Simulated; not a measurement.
**IrPt: equation of state with r2SCAN**

Crystal: IrPt.

```
CELL_PARAMETERS angstrom
1.39242 0.80392 4.49970
-1.39242 0.80392 4.49970
0.00000 -1.60783 4.49970
ATOMIC_POSITIONS crystal
Pt 0.50000 0.50000 0.50000
Ir 0.00000 0.00000 0.00000
```

The cell comes from a database or a generator and needn't be the stable form of this composition.

- Program: an electronic-structure code
- Task: equation of state
- Functional: r2SCAN
- Potentials or basis: built-in PAW
- Cutoff: 500 eV
- Density cutoff: 2000 eV
- k mesh: 11 × 11 × 11
- Occupations: fermi-dirac, width 0.05 eV
- Spin: no spin polarisation

The equilibrium volume is 14.73 Å³/atom, the bulk modulus at fixed shape and positions is 323 GPa and the pressure derivative of the bulk modulus is 5.3.

Energy against volume, from the lowest point:
```
volume (Å³/atom)  energy (meV/atom)
          14.204              20.21
          14.506               3.23
          14.809               0.00
          15.111               8.89
          15.413              28.41
          15.715              57.29
          16.017              94.36
```

All runs of the series together: 54 s on 2 threads of Intel(R) Xeon(R) Platinum 8259CL CPU @ 2.50GHz (Skylake/Cascade Lake), on a shared host.

Caveat: the cell was scaled at fixed shape and fractional positions, which overstates the stiffness of a crystal with free parameters, most of all of layers and chains; the PAW data sets were made with another functional, which shifts forces and pressure a little. The run has no spin-orbit coupling, so splittings on Ir, Pt are missing.
